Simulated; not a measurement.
# SiO2, space group P3_221: a single point from a YAML input

Run with the Python package of the program (0.2.0).

The script reads `sio2.yaml`:
```yaml
crystal:
  lattice:
    - [4.91636, 0.0, 0.0]
    - [-2.45818, 4.257693, 0.0]
    - [0.0, 0.0, 5.4084]
  atoms:
    - { symbol: Si, position: [0.46973, 0.0, 0.666667] }
    - { symbol: Si, position: [0.0, 0.46973, 0.333333] }
    - { symbol: Si, position: [0.53027, 0.53027, 0.0] }
    - { symbol: O, position: [0.41354, 0.26758, 0.78558] }
    - { symbol: O, position: [0.73242, 0.14596, 0.452247] }
    - { symbol: O, position: [0.85404, 0.58646, 0.118913] }
    - { symbol: O, position: [0.26758, 0.41354, 0.21442] }
    - { symbol: O, position: [0.14596, 0.73242, 0.547753] }
    - { symbol: O, position: [0.58646, 0.85404, 0.881087] }
kpoints:
  mp_grid: { grid: [4, 4, 3] }
hamiltonian:
  xc: pbesol
scf:
  occupations: { method: fixed }
output:
  forces: true
  stress: true
```

The script, `yaml_run_sio2.py`:
```python
# -*- coding: utf-8 -*-
import json
import warnings

import dft as az
import numpy as np
import pandas as pd
import yaml

warnings.simplefilter("ignore", az.DeckWarning)

with open("sio2.yaml") as handle:
    tree = yaml.safe_load(handle)
print("sections:", list(tree))
planned = az.Session.from_dict(tree).plan(threads=1, pin="off")
done = planned.execute()
r = done.report

energy = r["free_energy_ev"]
print("SiO2: {:.6f} eV = {:.6f} Ry = {:.6f} Ha".format(energy, energy / 13.605693, energy / 27.211386))
print("Fermi level {:.4f} eV, {} k-points, {} symmetry operations".format(r["fermi_energy_ev"], r["n_kpoints"], r["n_symmetry_ops"]))

table = pd.DataFrame(r["forces_ev_ang"], columns=["fx", "fy", "fz"])
table.insert(0, "atom", [site["symbol"] for site in r["lattice"]["sites"]])
print(table.round(4).to_string())

stress = np.array(r["stress_gpa"])
print(f"pressure {np.trace(stress) / 3:.3f} GPa")
print("stress tensor, GPa, positive in compression")
print(np.round(stress, 3) + 0.0)

terms = r["components"]
print({name: round(terms[name], 3) for name in ("e_kinetic", "e_hartree", "e_xc", "e_local", "e_nonlocal")})

keep = ["free_energy_ev", "energy_sigma0_ev", "fermi_energy_ev", "n_iterations", "converged", "magnetization_mub", "n_kpoints"]
with open("sio2.json", "w") as handle:
    json.dump({key: r[key] for key in keep}, handle, indent=1)
```

```console
$ python yaml_run_sio2.py
sections: ['crystal', 'kpoints', 'hamiltonian', 'scf', 'output']
SiO2: -5239.812163 eV = -385.119094 Ry = -192.559547 Ha
Fermi level 2.4188 eV, 9 k-points, 6 symmetry operations
  atom      fx      fy      fz
0   Si  0.0583  0.0000  0.0000
1   Si -0.0291  0.0504  0.0000
2   Si -0.0291 -0.0504 -0.0000
3    O -0.2361  0.0217 -0.0961
4    O  0.0993 -0.2153 -0.0961
5    O  0.1368  0.1936 -0.0961
6    O  0.1368 -0.1936  0.0961
7    O -0.2361 -0.0217  0.0961
8    O  0.0993  0.2153  0.0961
pressure 3.972 GPa
stress tensor, GPa, positive in compression
[[4.013 0.    0.   ]
 [0.    4.013 0.   ]
 [0.    0.    3.889]]
{'e_kinetic': 1206.35, 'e_hartree': 1053.609, 'e_xc': -605.555, 'e_local': -2950.011, 'e_nonlocal': 364.135}
```

File `sio2.json` afterwards:
```json
{
 "free_energy_ev": -5239.812162697546,
 "energy_sigma0_ev": -5239.812162697546,
 "fermi_energy_ev": 2.418802846304943,
 "n_iterations": 6,
 "converged": true,
 "magnetization_mub": 0.0,
 "n_kpoints": 9
}
```

Reading the output:
- Absolute energies stand on the zero of these potentials, so only differences at equal settings mean something. A total without «per atom» is that of the cell as typed.
- The energy terms are those on the plane-wave grid, with the one-centre PAW part apart; the terms shown are only some of the summands, so they needn't add up to F.
- An absolute Fermi energy rests on an arbitrary zero of the periodic potential and has no direct meaning.
- The structure is a deposited one; some such entries were measured under pressure or heat, so a shift against it needn't be the functional's error alone.
- Run time: 2.3 s on 1 thread of Intel(R) Xeon(R) Platinum 8375C CPU @ 2.90GHz (Ice Lake) (shared host), peak memory 0.44 GiB.

(A comment or docstring line of the script was reworded after the run, the code is as it ran; lines on the test bed's own set-up are left out of the output.)
